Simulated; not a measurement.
# Ni3Pt (Pm-3m): reference runs

How does Ni3Pt come out in PBE? The cell is run as given and disturbed.

Everything below comes from runs of the program. Logs are shortened: lines on timing, memory, paths and dates and some standing lists are left out, and cuts for length are marked.

## 1. The crystal as given

It takes space group Pm-3m (No. 221, cubic). The conventional cell has a = 3.625 Å, b = 3.625 Å, c = 3.625 Å, α = 90.00°, β = 90.00°, γ = 90.00°. Pt (site symmetry m-3m) is surrounded by 12 Ni at 2.56 Å. Ni (site symmetry 4/mmm) is surrounded by 4 Pt at 2.56 Å and 8 Ni at 2.56 Å.

The cell comes from a database or a generator and needn't be the stable form of this composition.

## 2. Single point, PBE, collinear spin, ferromagnetic start

Contents of input.yaml:

```yaml
crystal:
  lattice:
    - [3.62456679, 0.0, 0.0]
    - [0.0, 3.62456679, 0.0]
    - [0.0, 0.0, 3.62456679]
  atoms:
    - { symbol: Pt, position: [0.0, 0.0, 0.0] }
    - { symbol: Ni, position: [0.5, 0.5, 0.0], spin: 1.0 }
    - { symbol: Ni, position: [0.0, 0.5, 0.5], spin: 1.0 }
    - { symbol: Ni, position: [0.5, 0.0, 0.5], spin: 1.0 }
hamiltonian:
  xc: pbe
  pseudopotentials: { kind: paw }
magnetization:
  spin_polarized: true
kpoints:
  mp_grid: { grid: [7, 7, 7] }
scf:
  occupations: { method: fermi_dirac, width: 0.05 }
output:
  forces: true
  stress: true
  eigenvalues: true
```

Potentials or basis: built-in PAW.

On the command line:

```
$ dft run input.yaml --threads 2 --pin off --max-ram 5120MiB --backend cpu --events-out ev --progress --plain --runs-dir out
```

Output:

```text
Warning: RAYON_NUM_THREADS=2 ignored (pool sized by the plan → 2); use --threads N
Engine: dft, x86_64-unknown-linux-gnu
Pseudopotentials: kind: paw
Pseudopotential: Pt, paw, valence charge 18, recommended cutoff 420 eV (normal), Pt.paw
Pseudopotential: Ni, paw, valence charge 18, recommended cutoff 420 eV (normal), Ni.paw
Functional definition: PBE
  parameter kappa = 0.804
  parameter beta = 0.06672455060314922
  exchange = pbe_x(kappa = kappa, mu = beta*pi^2/3)
  correlation = pbe_c(beta = beta)
Crystal: 4 atoms, lattice volume = 47.618 Å³
Basis set: ecut = 420 eV, 925 PW (Γ), exchange–correlation on 50×50×50 points (8 copies of the dense FFT grid, shifted against one another)
Bands: 45, of which v1, the nominal top of the filled ones, is band 36 counted from 1 (35 counted from 0)
Symmetry: 48 space group operations
Space group: Pm-3m (ITA 221), of the structure as read, at distance tolerance 3.6e-5 Å
Magnetic group: BNS 221.92 (UNI 1594), of the structure as read, at distance tolerance 3.6e-5 Å
k-points: 20 of 343
Non-local potential: Pt, projectors of the file, l = 0: 3, l = 1: 2, l = 2: 2, l = 3: 1
Non-local potential: Ni, projectors of the file, l = 0: 3, l = 1: 2, l = 2: 3, l = 3: 1
PAW form: soft (Blöchl's): semilocal exchange-correlation on the pseudo side does not see the compensation charge
PAW one-centre angular grid: Pt, 590 points (default); XC on 64 Gauss nodes
PAW one-centre angular grid: Ni, 590 points (default); XC on 64 Gauss nodes
Initial density: superposition of atomic densities (chi_scale 0.1, normalization cell)
Starting moments: Σ|m| = 3 μB on 3 of 4 sites
Initial wavefunctions: pseudopotential atomic-orbital guess
Functional: x = pbe(κ = 0.804, μ = 0.2195149727645171), c = pbe(β = 0.06672455060314922)
SCF iter   1: F=—  HF=-30039.719702 eV  |F-HF|=—  |Δ(HF+E_count)|=         —  Δρ=6.36e-2 (↑4.78e-2 ↓6.36e-2)  dr2=8.27e0  dr2_m=1.29e-1  M=2.481 μB ∫|m|=2.574 μB  β_m=0.30  ethr=3.10e-3  ⟨swp⟩=5.7  Hψ=5962  notcnv=0  defer=3
Mixer restart at iter 1: flushing history
preconditioner: auto → Kerker (q_TF=auto, 2.923 Å⁻¹)  [metal: Δε(μ)=0.020 eV  Ē_g=8.739 eV  σ=0.050 eV  W_gap=0.10  n_scr=18 (ndim 8)  ℏωp=34.0 eV  f_vac=0.000  D(μ)=7.38/eV (n_scr^D=122)]
spin=Collinear: Kerker preconditioning applied to the charge; magnetization (m = ρ↑ − ρ↓) channel mixes plain (no charge-response kernel on spin).
SCF iter   2: F=—  HF=-30040.361834 eV  |F-HF|=—  |Δ(HF+E_count)|=   6.42e-1  Δρ=4.27e-2 (↑2.30e-2 ↓4.27e-2)  dr2=3.01e0  dr2_m=7.54e-2  M=2.475 μB ∫|m|=2.612 μB  β_m=0.50  ethr=3.10e-3  ⟨swp⟩=2.0  Hψ=2399  notcnv=0  defer=73
SCF iter   3: F=—  HF=-30042.251860 eV  |F-HF|=—  |Δ(HF+E_count)|=    1.89e0  Δρ=1.60e-2 (↑1.14e-2 ↓1.60e-2)  dr2=1.01e-1  dr2_m=5.91e-2  M=2.221 μB ∫|m|=2.468 μB  β_m=0.63  ethr=3.10e-3  ⟨swp⟩=2.7  Hψ=2982  notcnv=0  defer=73
SCF iter   4: F=—  HF=-30042.451103 eV  |F-HF|=—  |Δ(HF+E_count)|=   1.99e-1  Δρ=2.47e-2 (↑5.20e-3 ↓2.47e-2)  dr2=3.50e-1  dr2_m=5.10e-2  M=2.069 μB ∫|m|=2.330 μB  β_m=0.55  ethr=1.40e-4  ⟨swp⟩=2.5  Hψ=3309  notcnv=0  defer=78
SCF iter   5: F=—  HF=-30042.279599 eV  |F-HF|=—  |Δ(HF+E_count)|=   1.72e-1  Δρ=2.73e-2 (↑7.43e-3 ↓2.73e-2)  dr2=3.05e-1  dr2_m=5.77e-2  M=2.066 μB ∫|m|=2.365 μB  β_m=0.51  ethr=1.40e-4  ⟨swp⟩=3.1  Hψ=3858  notcnv=0  defer=78
SCF iter   6: F=—  HF=-30042.432849 eV  |F-HF|=—  |Δ(HF+E_count)|=   1.53e-1  Δρ=1.07e-2 (↑3.68e-3 ↓1.07e-2)  dr2=4.97e-2  dr2_m=7.40e-3  M=2.074 μB ∫|m|=2.361 μB  β_m=0.75  ethr=1.40e-4  ⟨swp⟩=2.4  Hψ=2969  notcnv=0  defer=81
SCF iter   7: F=—  HF=-30042.466737 eV  |F-HF|=—  |Δ(HF+E_count)|=         —  Δρ=2.19e-3 (↑1.14e-3 ↓2.19e-3)  dr2=2.39e-3  dr2_m=1.57e-4  M=2.087 μB ∫|m|=2.370 μB  β_m=0.75  ethr=6.90e-5  ⟨swp⟩=2.1  Hψ=2652  notcnv=0  defer=81
Mixer restart at iter 7: flushing history
SCF iter   8: F=—  HF=-30042.467969 eV  |F-HF|=—  |Δ(HF+E_count)|=   1.23e-3  Δρ=1.53e-3 (↑1.53e-3 ↓1.16e-3)  dr2=1.93e-3  dr2_m=1.65e-5  M=2.088 μB ∫|m|=2.371 μB  β_m=0.60  ethr=3.32e-6  ⟨swp⟩=2.1  Hψ=3527  notcnv=0  defer=81
SCF iter   9: F=—  HF=-30042.467070 eV  |F-HF|=—  |Δ(HF+E_count)|=   8.99e-4  Δρ=7.60e-4 (↑1.63e-4 ↓7.60e-4)  dr2=1.79e-4  dr2_m=6.02e-5  M=2.092 μB ∫|m|=2.376 μB  β_m=0.80  ethr=2.69e-6  ⟨swp⟩=2.6  Hψ=3102  notcnv=0  defer=81
SCF iter  10: F=—  HF=-30042.467099 eV  |F-HF|=—  |Δ(HF+E_count)|=   2.89e-5  Δρ=8.68e-5 (↑5.39e-5 ↓8.68e-5)  dr2=7.39e-6  dr2_m=2.09e-7  M=2.094 μB ∫|m|=2.378 μB  β_m=0.77  ethr=2.48e-7  ⟨swp⟩=2.0  Hψ=2409  notcnv=0  defer=81
SCF iter  11: F=—  HF=-30042.467099 eV  |F-HF|=—  |Δ(HF+E_count)|=   1.52e-7  Δρ=7.69e-5 (↑4.30e-5 ↓7.69e-5)  dr2=5.52e-6  dr2_m=1.50e-7  M=2.094 μB ∫|m|=2.378 μB  β_m=0.89  ethr=1.03e-8  ⟨swp⟩=1.1  Hψ=1839  notcnv=0  defer=81
SCF iter  12: F=—  HF=-30042.467098 eV  |F-HF|=—  |Δ(HF+E_count)|=   8.65e-7  Δρ=3.24e-5 (↑1.93e-5 ↓3.24e-5)  dr2=9.75e-7  dr2_m=2.25e-8  M=2.094 μB ∫|m|=2.378 μB  β_m=0.87  ethr=7.67e-9  ⟨swp⟩=1.0  Hψ=1800  notcnv=0  defer=81
SCF iter  13: F=—  HF=-30042.467098 eV  |F-HF|=—  |Δ(HF+E_count)|=   2.39e-7  Δρ=4.56e-6 (↑3.35e-6 ↓4.56e-6)  dr2=3.15e-8  dr2_m=7.77e-10  M=2.094 μB ∫|m|=2.378 μB  β_m=0.94  ethr=1.35e-9  ⟨swp⟩=2.0  Hψ=2161  notcnv=0  defer=81
SCF iter  14: F=-30042.467098 eV  HF=-30042.467098 eV  |F-HF|=8.08e-10  |Δ(HF+E_count)|=   2.87e-9  Δρ=1.13e-6 (↑1.13e-6 ↓8.34e-7)  dr2=1.48e-9  dr2_m=2.26e-11  M=2.094 μB ∫|m|=2.378 μB  ethr=4.37e-11  ⟨swp⟩=7.9  Hψ=7367  notcnv=0
SCF 1 converged in 14 iterations: F = -30042.467098 eV  dr2 = 1.48e-9
SCF converged after 14 iterations
Magnetization: 2.0942 μB (37.0471 up, 34.9529 down)
Absolute magnetization: 2.3808 μB (∫|ρ↑−ρ↓|, with the PAW one-centre terms)
Spin contamination: 0.0226 ħ² per cell (⟨S²⟩ above its minimum at these occupations)
Per-site moments (μB) at R_I (Å): [(0.29593279351491447, 1.0572192493799297), (0.6388974987637734, 1.0572192493799297), (0.6388974987637732, 1.0572192493799297), (0.6388974987637719, 1.0572192493799297)]
Free energy (F): -30042.467098 eV
Harris-Foulkes:  -30042.467098 eV  (|F-HF|=8.08e-10)
Internal energy: -30042.411329 eV  (E = F + TS)
E sigma→0 (E₀):  -30042.439213 eV
Entropy (-TS):   -0.055769 eV (-13.942 meV/atom)
Fermi energy:    19.899574 eV
--- Per-component energies (eV) ---
  E_band       = -950.973138
  E_kinetic    = 1485.600578
  E_local      = -11898.823090  (includes V_loc(G=0)·N_el)
  E_nonlocal   = 2110.011828
  E_hartree    = 4926.802129
  E_xc         = -516.846492
  E_vxc        = -631.794827  (∫ρ·V_xc dr)
  E_paw        = -14346.034036  (= ΣΔE_a)
  E_vpaw       = -1869.576753  (= ΣTr[D̂ρ^β])
  E_aug_tail   = 0.001876  (compensation charges beyond the density's cutoff)
  E_ewald      = -11803.124121
  E_smearing   = -0.055769  (= −TS)
  E_closure    = 0.000000  (closes the sum)
  Σ components = -30042.467098   (vs F -30042.467098, Δ=0.00e0)
--- Forces (eV/Å), atoms counted from 1 ---
  atom   1  Pt    -0.00000000     0.00000000    -0.00000000
  atom   2  Ni     0.00000000    -0.00000000     0.00000000
  atom   3  Ni     0.00000000    -0.00000000    -0.00000000
  atom   4  Ni     0.00000000    -0.00000000     0.00000000
  max |Σ_I F_I| component: 1.40e-28 eV/Å
--- Stress (GPa, compression-positive) ---
        5.177782       0.000000      -0.000000
       -0.000000       5.177782       0.000000
        0.000000       0.000000       5.177782
  P = ⅓ Tr σ = 5.1778 GPa (51.778 kbar)
--- Band table (eV; the first three rows and the last of 40) ---
  k-point 0 ↑: bands = ["-83.6685", "-83.6461", "-83.6461", "-78.7555", "-44.0998", "-44.0998", "-44.0998", "-44.0523", "-44.0523", "-44.0523", "-43.9778", "-43.9778", "-43.9778", "-32.9950", "-32.9950", "-32.9950", "10.3584", "13.8501", "13.8501", "14.7979", "14.7979", "14.7979", "15.4601", "17.3600", "17.3600", "17.3600", "18.5999", "18.5999", "19.2381", "19.3419", "19.3419", "19.3419", "19.6188", "19.6188", "19.9914", "19.9914", "19.9914", "22.0646", "22.0646", "22.0646", "28.1287", "30.1724", "30.1724", "32.3696", "32.3696"]
  k-point 1 ↑: bands = ["-83.6675", "-83.6471", "-83.6461", "-78.7555", "-44.0969", "-44.0969", "-44.0954", "-44.0531", "-44.0531", "-44.0525", "-43.9825", "-43.9798", "-43.9798", "-32.9974", "-32.9952", "-32.9952", "10.6289", "13.9749", "13.9956", "14.8750", "14.9000", "14.9000", "15.5417", "17.2609", "17.4339", "17.4339", "18.5037", "18.6352", "18.9130", "18.9130", "19.1485", "19.3422", "19.4499", "19.5196", "19.5196", "19.5211", "19.9856", "20.9409", "23.0158", "23.0158", "28.6111", "29.9210", "31.1773", "32.2370", "32.2482"]
  k-point 2 ↑: bands = ["-83.6648", "-83.6497", "-83.6461", "-78.7555", "-44.0894", "-44.0894", "-44.0836", "-44.0558", "-44.0558", "-44.0529", "-43.9947", "-43.9845", "-43.9845", "-33.0028", "-32.9956", "-32.9956", "11.3931", "14.2549", "14.2880", "15.0763", "15.1935", "15.1935", "15.7791", "17.0096", "17.6265", "17.6265", "17.9426", "17.9426", "18.2356", "18.7235", "18.8646", "18.9181", "19.0205", "19.0205", "19.1515", "19.3366", "19.3426", "19.9736", "24.7419", "24.7419", "28.9513", "29.3971", "30.9094", "30.9094", "31.6426"]
  k-point 19 ↓: bands = ["-82.8528", "-82.8517", "-82.8517", "-78.5736", "-43.3273", "-43.3260", "-43.3260", "-43.3185", "-43.2355", "-43.2355", "-43.2348", "-43.1870", "-43.1870", "-32.7800", "-32.7794", "-32.7794", "14.0759", "14.1822", "14.1822", "15.1257", "16.8127", "16.8127", "17.7827", "17.9577", "17.9577", "18.0649", "18.0649", "18.1758", "18.6613", "18.8185", "18.8335", "18.8335", "19.9013", "19.9525", "19.9525", "20.1930", "20.1930", "20.8820", "20.8820", "20.9385", "25.2999", "26.8128", "26.8128", "27.5016", "38.4679"]
```

Wall time 4.1 s (2 threads of INTEL XEON PLATINUM 8581C at 2.10GHz (Emerald Rapids), shared host); peak memory 0.47 GiB.

What came out:

```yaml
Free_energy: -30042.4671 eV
Pressure: 5.2 GPa
Band_gap_on_the_k_mesh: none (metal or under the smearing width)
Net_moment: 2.09 μB per cell
Absolute_moment: 2.38 μB per cell
Site_moments: Pt +0.30; Ni +0.64 μB
```

Spin-orbit coupling is left out, which matters for the levels of Pt.

## 3. Single point, PBE, collinear spin, ferromagnetic start (atoms moved at random, drawn with an rms of 0.05 Å)

Contents of input.yaml:

```yaml
crystal:
  lattice:
    - [3.62456679, 0.0, 0.0]
    - [0.0, 3.62456679, 0.0]
    - [0.0, 0.0, 3.62456679]
  atoms:
    - { symbol: Pt, position: [0.009041, 0.018842, 0.017561] }
    - { symbol: Ni, position: [0.509548, 0.511962, 0.006566], spin: 1.0 }
    - { symbol: Ni, position: [-0.001445, 0.504841, 0.497265], spin: 1.0 }
    - { symbol: Ni, position: [0.519502, -0.00391, 0.512277], spin: 1.0 }
hamiltonian:
  xc: pbe
  pseudopotentials: { kind: paw }
magnetization:
  spin_polarized: true
kpoints:
  mp_grid: { grid: [7, 7, 7] }
scf:
  occupations: { method: fermi_dirac, width: 0.05 }
output:
  forces: true
  stress: true
  eigenvalues: true
  write_density: true
  write_potential: true
  elf: true
  volumetric_format: npy
```

Potentials or basis: built-in PAW.

On the command line:

```
$ dft run input.yaml --threads 2 --pin off --max-ram 5120MiB --backend cpu --events-out ev --progress --plain --runs-dir out
```

Output:

```text
Warning: RAYON_NUM_THREADS=2 ignored (pool sized by the plan → 2); use --threads N
Engine: dft, x86_64-unknown-linux-gnu
Pseudopotentials: kind: paw
Pseudopotential: Pt, paw, valence charge 18, recommended cutoff 420 eV (normal), Pt.paw
Pseudopotential: Ni, paw, valence charge 18, recommended cutoff 420 eV (normal), Ni.paw
Functional definition: PBE
  parameter kappa = 0.804
  parameter beta = 0.06672455060314922
  exchange = pbe_x(kappa = kappa, mu = beta*pi^2/3)
  correlation = pbe_c(beta = beta)
Crystal: 4 atoms, lattice volume = 47.618 Å³
[... 57 lines left out ...]
  E_paw        = -14346.053703  (= ΣΔE_a)
  E_vpaw       = -1869.594619  (= ΣTr[D̂ρ^β])
  E_aug_tail   = 0.001849  (compensation charges beyond the density's cutoff)
  E_ewald      = -11796.486790
  E_smearing   = -0.055885  (= −TS)
  E_closure    = 0.000000  (closes the sum)
  Σ components = -30042.409071   (vs F -30042.409071, Δ=0.00e0)
--- Forces (eV/Å), atoms counted from 1 ---
  atom   1  Pt     0.28446181    -0.53735817    -0.65907391
  atom   2  Ni    -0.12441270    -0.01289994    -0.04268864
  atom   3  Ni     0.35592837     0.27666382     0.65189278
  atom   4  Ni    -0.51597417     0.27359574     0.04987370
  max |Σ_I F_I| component: 3.93e-6 eV/Å
--- Stress (GPa, compression-positive) ---
        5.523857      -0.138414      -0.105784
       -0.138414       6.207709       0.421533
       -0.105784       0.421533       5.956167
  P = ⅓ Tr σ = 5.8959 GPa (58.959 kbar)
--- Band table (eV; the first three rows and the last of 344) ---
  k-point 0 ↑: bands = ["-83.6732", "-83.6514", "-83.6451", "-78.7587", "-44.1113", "-44.1046", "-44.0994", "-44.0610", "-44.0562", "-44.0494", "-43.9818", "-43.9784", "-43.9774", "-33.0045", "-32.9973", "-32.9961", "10.3591", "13.8443", "13.8509", "14.7881", "14.7929", "14.8047", "15.4567", "17.3387", "17.3563", "17.3617", "18.5906", "18.5933", "19.2272", "19.3276", "19.3365", "19.3382", "19.5738", "19.6085", "19.9660", "19.9735", "19.9891", "22.0773", "22.0851", "22.1224", "28.1114", "30.1213", "30.1398", "32.3928", "32.4083"]
  k-point 1 ↑: bands = ["-83.6724", "-83.6514", "-83.6459", "-78.7587", "-44.1087", "-44.1008", "-44.0964", "-44.0620", "-44.0555", "-44.0500", "-43.9852", "-43.9826", "-43.9785", "-33.0058", "-32.9983", "-32.9966", "10.6295", "13.9717", "13.9911", "14.8527", "14.8941", "14.9166", "15.5393", "17.2493", "17.4224", "17.4309", "18.4880", "18.6217", "18.8756", "18.9151", "19.1422", "19.3191", "19.4131", "19.5032", "19.5162", "19.5700", "19.9833", "20.9701", "23.0235", "23.0329", "28.5937", "29.8716", "31.1439", "32.2339", "32.2805"]
  k-point 2 ↑: bands = ["-83.6703", "-83.6515", "-83.6477", "-78.7587", "-44.1029", "-44.0913", "-44.0881", "-44.0642", "-44.0545", "-44.0514", "-43.9969", "-43.9882", "-43.9826", "-33.0098", "-33.0001", "-32.9971", "11.3931", "14.2484", "14.2829", "15.0521", "15.1798", "15.2035", "15.7802", "16.9971", "17.5958", "17.6203", "17.9217", "17.9371", "18.2280", "18.6999", "18.8079", "18.9151", "19.0228", "19.0384", "19.2326", "19.3470", "19.3485", "19.9737", "24.7319", "24.7472", "28.9223", "29.3437", "30.9238", "30.9654", "31.6553"]
  k-point 171 ↓: bands = ["-82.8592", "-82.8528", "-82.8424", "-78.5749", "-43.3129", "-43.3020", "-43.2988", "-43.2832", "-43.2695", "-43.2537", "-43.2473", "-43.2034", "-43.1982", "-32.7841", "-32.7811", "-32.7745", "12.8842", "14.2635", "15.0285", "15.5049", "15.7070", "16.0790", "16.6698", "17.1844", "17.4858", "17.7003", "17.7580", "18.1840", "18.5055", "18.8401", "18.9725", "19.0314", "19.1694", "19.5857", "19.8006", "19.8494", "19.9834", "20.2737", "25.2650", "25.5272", "26.9411", "27.4843", "31.8019", "31.9893", "33.2320"]
```

v_z.tsv:

```text
# z_ang	v_es[eV]	v_tot_up[eV]	v_tot_dn[eV]
# format = dft-planar-average/11
# xc	pbe
# density_cutoff_ev	1680
# datasets	Pt=:simpson_from_first_knot:soft	Ni=:simpson_from_first_knot:soft
# lattice	3.624566790	0.000000000	0.000000000
# lattice	0.000000000	3.624566790	0.000000000
# lattice	0.000000000	0.000000000	3.624566790
# sites	4
# site	78	0.032769708	0.068294087	0.063651017
# site	28	1.846890759	1.855640463	0.023798906
# site	28	-0.005237499	1.829829923	1.802370205
# site	28	1.882969697	-0.014172056	1.856782201
0.000000	-4.479367e-1	-1.586270e1	-1.583106e1
0.144983	-1.401177e-1	-1.549819e1	-1.546315e1
0.289965	1.791407e0	-1.315470e1	-1.310400e1
0.434948	5.047944e0	-9.197670e0	-9.142014e0
0.579931	9.077110e0	-4.287661e0	-4.263411e0
0.724913	1.302872e1	5.690748e-1	5.282102e-1
[... 17 lines left out ...]
3.334601	3.762271e0	-1.069175e1	-1.063029e1
3.479584	9.091436e-1	-1.419003e1	-1.414409e1
```

Run time: 46 s. Hardware: 2 threads of INTEL XEON PLATINUM 8581C at 2.10GHz (Emerald Rapids), shared host; peak memory 0.83 GiB.

Results:

* Free energy: -30042.4091 eV
* Pressure: 5.9 GPa
* Largest force: 0.897 eV/Å
* Band gap on the k mesh: none (metal or under the smearing width)
* Net moment: 2.11 μB per cell
* Absolute moment: 2.39 μB per cell
* Site moments: Pt +0.30; Ni +0.64, +0.65 μB

Forces in eV/Å, atoms in the order of the input:
```
Pt   0.284 -0.537 -0.659
Ni  -0.124 -0.013 -0.043
Ni   0.356  0.277  0.652
Ni  -0.516  0.274  0.050
```
